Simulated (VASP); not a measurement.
# GaSe: single point with PBEsol

GaSe:

```xyz
4
Lattice="1.8871 1.0895 8.7047 -1.8871 1.0895 8.7047 0.0000 -2.1790 8.7047" Properties=species:S:1:pos:R:3 pbc="T T T"
Se    0.0000    0.0000   15.0411
Se    0.0000    0.0000   19.7859
Ga    0.0000    0.0000   24.9008
Ga    0.0000    0.0000    1.2225
```

Measurements of this composition are mostly on another form, of space group No. 187.

* Program: VASP 6.6.1
* Task: single point
* Functional: PBEsol
* Potentials or basis: VASP PAW PBE potentials, release 64 (Se, Ga_d)
* Cutoff: 520 eV
* k mesh: 8 × 8 × 8
* Occupations: fermi-dirac, width 0.05 eV
* Spin: no spin polarisation
* Ladder: free
* Further INCAR settings: ALGO = Normal; EDIFF = 1e-07; NBANDS = 27

* Pressure: -0.5 GPa
* Largest force: 0.074 eV/Å
* Band gap on the k mesh: 1.25 eV, direct

Forces on the atoms (eV/Å):
```
Se   0.000  0.000 -0.066
Se   0.000  0.000  0.074
Ga   0.000  0.000  0.066
Ga   0.000  0.000 -0.074
```

Stress tensor (GPa, compression positive):
```
-0.66  0.00  0.00
 0.00 -0.66  0.00
 0.00  0.00 -0.05
```

Levels at points of the mesh, in eV from the valence-band top:
| k point | band 15 | band 16 | band 17 | band 18 | band 19 | band 20 | band 21 | band 22 | band 23 | band 24 |
| --- | --- | --- | --- | --- | --- | --- | --- | --- | --- | --- |
| (0.00, 0.00, 0.00) | -1.03 | -1.03 | -0.92 | -0.92 | -0.91 | 1.84 | 2.44 | 4.30 | 4.30 | 5.67 |
| (0.50, 0.00, 0.00) | -3.52 | -2.37 | -2.15 | -2.06 | -1.74 | 1.69 | 1.99 | 4.03 | 4.10 | 5.03 |
| (0.50, 0.50, 0.00) | -3.44 | -2.41 | -2.23 | -2.10 | -1.65 | 1.66 | 2.00 | 3.81 | 4.09 | 4.89 |
| (0.50, 0.50, 0.50) | -1.05 | -1.05 | -0.90 | -0.90 | 0.00 | 1.25 | 2.43 | 4.28 | 4.28 | 5.70 |

Wall time 12 min on 1 thread of Intel(R) Xeon(R) 6975P-C (Granite Rapids), on a shared host, peak memory 0.74 GiB.

Caveat: the PAW data sets were made with another functional, which shifts forces and pressure a little. A k mesh can miss the band edges.
